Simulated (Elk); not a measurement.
# Si in Elk: the effect of functional

Crystal: Si.

```
CELL_PARAMETERS angstrom
3.83132 0.00000 0.00000
-1.91566 3.31802 0.00000
0.00000 0.00000 6.33262
ATOMIC_POSITIONS crystal
Si 0.66667 0.33333 0.93699
Si 0.33333 0.66667 0.43699
Si 0.66667 0.33333 0.56301
Si 0.33333 0.66667 0.06301
```

This isn't the form of Si at room conditions, which is diamond.

Alike in all runs:

| Property | Result |
| --- | --- |
| Program | Elk 11.2.3 (patched build) |
| Task | band structure |
| Potentials or basis | APW+lo |
| rgkmax | 8 |
| k mesh | 8 × 8 × 4 |
| Occupations | fermi-dirac, width 0.05 eV |
| Spin | no spin polarisation |

```tsv
functional	gap on the mesh (eV)
PBEsol	0.31
LDA	0.32
TB-mBJ	?
```

Task: What does the run with functional TB-mBJ give?

Result: gap on the mesh 1.07 eV.

Caveats: some core charge leaks from the spheres; this is a model potential without an energy functional, so only levels have meaning (some runs).

Wall times with 4 atoms in the input: LDA band structure, 9.8 s; PBEsol band structure, 10 s; TB-mBJ band structure, 24 s. They ran on 8 threads of AMD EPYC 9R45 (Zen 5). Launch command: `OMP_NUM_THREADS=8 elk`. This isn't a like-for-like benchmark. The hosts were shared, so the times are rough.
